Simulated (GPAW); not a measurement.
The system is ZnS (Wurtzite-2H).

```
Zn S
1.0
     3.81100    0.00000    0.00000
    -1.90550    3.30042    0.00000
     0.00000    0.00000    6.23400
Zn S
2 2
Direct
  0.66667 0.33333 0.50000
  0.33333 0.66667 0.00000
  0.66667 0.33333 0.88500
  0.33333 0.66667 0.38500
```

```yaml
Program: GPAW 26.7.0
Task: relaxation of cell and atoms
Functional: mBEEF
Potentials_or_basis: GPAW PAW data sets (gpaw-data 1.2.1)
Cutoff: 600 eV
Basis: pw
k_mesh: 6 × 6 × 3
Occupations: fermi-dirac, width 0.05 eV
Spin: no spin polarisation
```

At the start: pressure 1.6 GPa; volume 19.60 Å³/atom.

**Question.** Where does the relaxation end?

**Answer.** Over 6 steps the energy falls by 7.0 meV/atom and the volume is 19.94 Å³/atom (+1.7 %); space group P6_3mc (No. 186, to 0.05 Å).

Step by step:
```
step  energy change (eV)  largest force (eV/Å)  pressure (GPa)  volume (Å³)
   1              0.0000                0.3251            1.57        78.41
   2             -0.0076                0.2771            1.35        78.57
   3             -0.0268                0.0319            0.32        79.51
   4             -0.0270                0.0060            0.33        79.49
   5             -0.0274                0.0107            0.28        79.55
   6             -0.0279                0.0254            0.08        79.76
```

Final structure:
```yaml
crystal:
  lattice:
    - [3.83532, 0.00000, 0.00000]
    - [-1.91766, 3.32148, 0.00000]
    - [0.00000, 0.00000, 6.26126]
  atoms:
    - { symbol: Zn, position: [0.66667, 0.33333, 0.50449] }
    - { symbol: Zn, position: [0.33333, 0.66667, 0.00449] }
    - { symbol: S, position: [0.66667, 0.33333, 0.88052] }
    - { symbol: S, position: [0.33333, 0.66667, 0.38052] }
```

Caveat: the real-space grid changes only in steps as the cell moves; the PAW data sets were made with another functional, which shifts forces and pressure a little.

Run time: the mBEEF cell relaxation behind this (4 atoms in its input) took 14 min (wall time) on one thread of Intel Xeon Platinum 8259CL (Skylake/Cascade Lake). The host was shared with other jobs, which can slow a run.
